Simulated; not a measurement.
VOs (Pm-3m); free moments.

```xyz
2
Lattice="3.0166 0.0000 0.0000 0.0000 3.0166 0.0000 0.0000 0.0000 3.0166" Properties=species:S:1:pos:R:3 pbc="T T T"
V     0.0000    0.0000    0.0000
Os    1.5083    1.5083    1.5083
```

The geometry is a structure from the Materials Project, held fixed and not relaxed.

Settings: PBE, 11×11×11 k mesh, Fermi–Dirac smearing of 0.03 eV. LAPW is all-electron LAPW. Site moments are integrated in spheres about the atoms. Start moments (μB): V1 0.3.

Iteration by iteration:

```tsv
iteration	Harris–Foulkes energy less the last (meV)	density residual (eV)	M (μB)	∫|m| (μB)
1	-501.538	1.7e-01	0.2091	0.2368
2	-77.017	1.3e-01	0.2184	0.2560
3	-23.676	6.2e-02	0.2241	0.2562
4	1.724	1.3e-02	0.2258	0.2638
5	1.212	4.2e-03	0.2269	0.2657
6	0.353	1.3e-03	0.2277	0.2718
7	0.168	4.2e-04	0.2325	0.2784
8	0.102	2.4e-05	0.2377	0.2851
9	0.081	1.0e-05	0.2427	0.2914
10	0.062	1.4e-06	0.2472	0.2971
11	0.049	3.6e-07	0.2512	0.3023
12	0.039	2.5e-08	0.2548	0.3070
13	0.031	9.4e-09	0.2581	0.3111
14	0.024	1.2e-09	0.2610	0.3148
15	0.019	3.5e-09	0.2635	0.3182
16	0.018	3.0e-09	0.2642	0.3191
17	0.014	1.5e-09	0.2665	0.3220
18	0.009	1.3e-08	0.2700	0.3265
19	0.002	1.6e-08	0.2768	0.3354
20	0.000	6.1e-09	0.2837	0.3444
21	0.000	7.4e-09	0.2836	0.3442
22	0.000	3.0e-09	0.2835	0.3442
23	0.000	2.5e-09	0.2835	0.3442
```

Site moments (μB): V1 0.29, Os2 -0.02. Cell moment 0.28 μB.

The runs typed with the search for lower states off end where their start leads. Spin–orbit coupling is left out although heavy atoms are present. None of this fixes the real material's magnetic order: only patterns that fit the cell were computed, at zero temperature, with a functional that can overstate moments.

Cost: the run behind this (2 atoms in its input) took 98 s of wall time on one thread of Arm Neoverse V1, with a peak memory of 0.56 GiB. Launch command: `dft run input.yaml --threads 1 --pin off --max-ram 3072MiB --backend cpu --events-out ev --progress --plain --runs-dir out`. The host was shared, and the program was a development build.
